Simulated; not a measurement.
## LuNi5: single point with PBE

The system is LuNi5.

```
Lu Ni
1.0
     4.83400    0.00000    0.00000
    -2.41700    4.18637    0.00000
     0.00000    0.00000    3.96900
Lu Ni
1 5
Direct
  0.99481 0.99558 0.99783
  0.67486 0.34282 0.98861
  0.32651 0.66288 0.99853
  0.99479 0.50186 0.49152
  0.51121 0.49545 0.49176
  0.48953 0.98995 0.50719
```

The cell isn't the ideal one: atoms moved at random, drawn with an rms of 0.05 Å.

- Program: an electronic-structure code
- Task: single point
- Functional: PBE
- Potentials or basis: built-in PAW
- Cutoff: 420 eV (not typed: the program's choice for these potentials)
- k mesh: 7 × 7 × 7
- Occupations: fermi-dirac, width 0.05 eV
- Spin: collinear spin, ferromagnetic start
- Starting moments: [0.0, 1.0, 1.0, 1.0, 1.0, 1.0] μB

* Pressure: 0.3 GPa
* Largest force: 1.047 eV/Å
* Band gap on the k mesh: none (metal or under the smearing width)
* Net moment: 1.52 μB per cell
* Absolute moment: 1.94 μB per cell
* Site moments: Lu -0.03; Ni +0.29, +0.38, +0.39 μB

Forces on the atoms (eV/Å):
```
Lu   0.051  0.229  0.003
Ni  -0.058 -0.425  0.364
Ni   0.176 -0.125 -0.076
Ni   0.599 -0.216  0.090
Ni  -1.016  0.249  0.047
Ni   0.248  0.288 -0.429
```

Stress tensor (GPa, compression positive):
```
 0.54  0.00 -0.03
 0.00  0.41 -0.21
-0.03 -0.21 -0.03
```

Levels at points of the mesh, in eV from the Fermi level:
Spin up:
```
           k point  band 55  band 56  band 57  band 58  band 59  band 60  band 61  band 62
(0.00, 0.00, 0.00)    -0.18    -0.13    -0.10     1.17     1.35     1.46     1.51     2.28
```
Spin down:
```
           k point  band 53  band 54  band 55  band 56  band 57  band 58  band 59  band 60  band 61  band 62
(0.00, 0.00, 0.00)    -0.51    -0.46     0.31     0.36     0.48     1.16     1.46     1.69     1.72     2.38
```

It took 5.2 min on 2 threads of Arm Neoverse V1 (shared host), peak memory 1.5 GiB.

Caveat: spin-orbit coupling is left out, which moves the levels of the heavy elements.
